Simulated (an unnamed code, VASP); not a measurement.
**One calculation of FeO2, two programs**

```xyz
3
Lattice="1.4959 0.8636 4.9211 -1.4959 0.8636 4.9211 0.0000 -1.7273 4.9211" Properties=species:S:1:pos:R:3 pbc="T T T"
Fe    0.0000    0.0000    7.3817
O     0.0000    0.0000    3.4264
O     0.0000    0.0000   11.3371
```

The cell comes from a database or a generator and needn't be the stable form of this composition.

Alike in both runs: task single point; functional PBE; k mesh 10 × 10 × 10; occupations fermi-dirac, width 0.05 eV; collinear spin, ferromagnetic start.

```csv
,VASP,unnamed code
version,VASP 6.6.1,unnamed code
potentials or method,"VASP PAW PBE potentials, release 64 (Fe, O)",unnamed-code PAW
plane-wave cutoff (eV),520,420
valence electrons in the cell,20,28
```

```csv
,VASP,unnamed code,unnamed code less VASP
gap on the k mesh at the Fermi level (eV),none,none,-
pressure (GPa),-18.5,-19.3,-0.78
largest component of the traceless stress (GPa),8.66,9.20,+0.545
rms of the force components (eV/Å),0.581,0.608,+0.0272
net moment per atom (μB),0.67,0.67,0.000
size of the moment on the site where the two differ most (μB),1.89,1.75,-0.139
```

Site moments also hang on the region over which each program counts them. Atom by atom the forces differ by 0.027 eV/Å (rms over components). A gap of «none» marks a metal or a gap that the smearing closes. With one functional, cell and mesh, what is left measures potentials, basis and numerics. The two sets of potentials don't hold the same shells in valence.

Caveats: a cell with one magnetic atom can't hold antiferromagnetic order, which such compounds often take; semilocal functionals often make such compounds metallic where correlation or magnetic order opens a gap, which also shifts bond lengths; forces of over 1 eV/Å show positions far from the minimum, so gaps and moduli don't describe the material at rest; so large a pressure means that the cell lies far from this level's equilibrium, or that cutoff or potentials fall short (unnamed code); the pressure holds a Pulay correction of +0.7 GPa for the finite cutoff (unnamed code). With open d or f shells a metallic result of PBE can be an artefact of self-interaction; +U or a hybrid may open a gap.

Time and hardware:

- unnamed code: 11 s of wall time on 2 threads of an Arm Neoverse V1, started by `dft run input.yaml --threads 2 --pin off --max-ram 5120MiB --backend cpu --events-out ev --progress --plain --runs-dir out`.

Each run was timed once on a host shared with other jobs, which can slow it. A time includes anything else that the run computed. The unnamed code was a development build. These times show the scale of the cost.
